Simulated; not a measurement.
Crystal: B2Ru.

```xyz
6
Lattice="2.8650 0.0000 0.0000 0.0000 4.6450 0.0000 0.0000 0.0000 4.0450" Properties=species:S:1:pos:R:3 pbc="T T T"
Ru    1.4325    2.3225    0.6100
Ru    0.0000    0.0000    3.4350
B     1.4325    3.2097    2.5848
B     1.4325    1.4353    2.5848
B     0.0000    0.8872    1.4602
B     0.0000    3.7578    1.4602
```

| Property | Result |
| --- | --- |
| Program | unnamed code |
| Task | relaxation of cell and atoms |
| Functional | r2SCAN |
| Potentials or basis | built-in PAW |
| Cutoff | 500 eV (not typed: the program's choice for these potentials) |
| k mesh | 9 × 6 × 7 |
| Occupations | fermi-dirac, width 0.05 eV |
| Spin | no spin polarisation |

At the start: volume 8.97 Å³/atom.

Problem. How do energy, volume and symmetry change on relaxing?

Solution. It ends after 8 steps and the volume is 8.96 Å³/atom (-0.1 %); space group Pmmn (No. 59, to 0.05 Å).

Step by step:
| step | energy change (eV) | largest force (eV/Å) | volume (Å³) |
| --- | --- | --- | --- |
| 1 | 0.0000 | 0.4797 | 53.83 |
| 2 | -0.0166 | 0.2930 | 53.78 |
| 3 | -0.0250 | 0.0239 | 53.71 |
| 4 | -0.0254 | 0.0231 | 53.81 |
| 5 | -0.0256 | 0.0016 | 53.77 |
| 6 | -0.0255 | 0.0017 | 53.77 |
| 7 | -0.0255 | 0.0006 | 53.77 |
| 8 | -0.0255 | 0.0006 | 53.77 |

Final structure:
```
Ru B
1.0
     2.86764    0.00000    0.00000
     0.00000    4.64217    0.00000
     0.00000    0.00000    4.03912
Ru B
2 4
Direct
  0.50000 0.50000 0.15335
  0.00000 0.00000 0.84665
  0.50000 0.69573 0.63745
  0.50000 0.30427 0.63745
  0.00000 0.19573 0.36255
  0.00000 0.80427 0.36255
```

Caveat: the plane-wave basis is chosen anew once the cell has moved, so the energies of steps on either side of that aren't comparable; the PAW data sets come from PBE, with cores solved anew for the run's functional, which leaves a small shift of forces and pressure.

A run of the r2SCAN cell relaxation behind this (6 atoms in its input) took 52 s on 2 threads of Arm Neoverse V2, with a peak memory of 0.54 GiB. Command: `dft run input.yaml --threads 2 --pin off --max-ram 5632MiB --backend cpu --events-out ev --progress --plain --runs-dir out`. The host was shared with other jobs. The program was a development build.
